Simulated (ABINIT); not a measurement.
Write the native input for ABINIT 10.8.3 (patched build) that does the following.

- Task: single point
- Functional: PBE
- Potentials or basis: JTH PAW PBE v2.0
- Cutoff: 707 eV
- k mesh: 7 × 7 × 5
- Occupations: fermi-dirac, width 0.05 eV
- Spin: collinear spin, ferromagnetic start
- Starting moments: [0.0, 0.0, 4.0, 4.0, 0.0, 0.0] μB
- Fine-grid cutoff: 1306.15 eV

The structure of MnAlGe lies in POSCAR:

```
MnAlGe
1.0
    3.9140000000      0.0000000000      0.0000000000
    0.0000000000      3.9140000000      0.0000000000
    0.0000000000      0.0000000000      5.9330000000
Ge Mn Al
2 2 2
Direct
    0.0000000000      0.5000000000      0.7200000000  Ge
    0.5000000000      0.0000000000      0.2800000000  Ge
    0.5000000000      0.5000000000      0.0000000000  Mn
    0.0000000000      0.0000000000      0.0000000000  Mn
    0.0000000000      0.5000000000      0.2730000000  Al
    0.5000000000      0.0000000000      0.7270000000  Al
```

One way to write it, as run:

run.abi

```
# Pseudopotentials
pp_dirpath "./"
pseudos "Ge.GGA_PBE-JTH.xml, Mn.GGA_PBE-JTH.xml, Al.GGA_PBE-JTH.xml"

# Structure
structure "poscar:POSCAR"
natom 6

# Plane-wave basis
ecut 707.496042 eV
pawecutdg 48.0
pawxcdev 0

# k points
kptopt 1
ngkpt 7 7 5
nshiftk 1
shiftk 0.0 0.0 0.0

# Exchange and correlation
ixc 11

# Bands and occupations
nband 41
occopt 3
tsmear 0.00183747

# Spin
nsppol 2
spinat
     0.0000000000     0.0000000000     0.0000000000
     0.0000000000     0.0000000000     0.0000000000
     0.0000000000     0.0000000000     4.0000000000
     0.0000000000     0.0000000000     4.0000000000
     0.0000000000     0.0000000000     0.0000000000
     0.0000000000     0.0000000000     0.0000000000

# SCF cycle
nstep 100
tolvrs 1.0e-9

# Output
iomode 3
prtwf 0
prteig 0
prtebands 0
enunit 1
prtden 1
prtvha 1
prtvclmb 1
prtpot 1
```

Potentials or basis: JTH PAW PBE v2.0.

The run is started by

```bash
$ mpirun --bind-to none -np 4 abinit run.abi > log 2>&1
```

Results of the run:

| Item | Value |
| --- | --- |
| Pressure | -0.8 GPa |
| Largest force | 0.908 eV/Å |
| Band gap on the k mesh | none (metal or under the smearing width) |
| Net moment | 3.46 μB per cell |
| Site moments | Ge -0.06; Mn +1.75; Al -0.02 μB |
| Valence electrons inside the program's atomic spheres | Ge 12.38; Mn 13.33; Al 0.77 |

Wall time 3 min on 4 MPI ranks on Arm Neoverse V2, on a shared host, peak memory 1 GiB a rank.
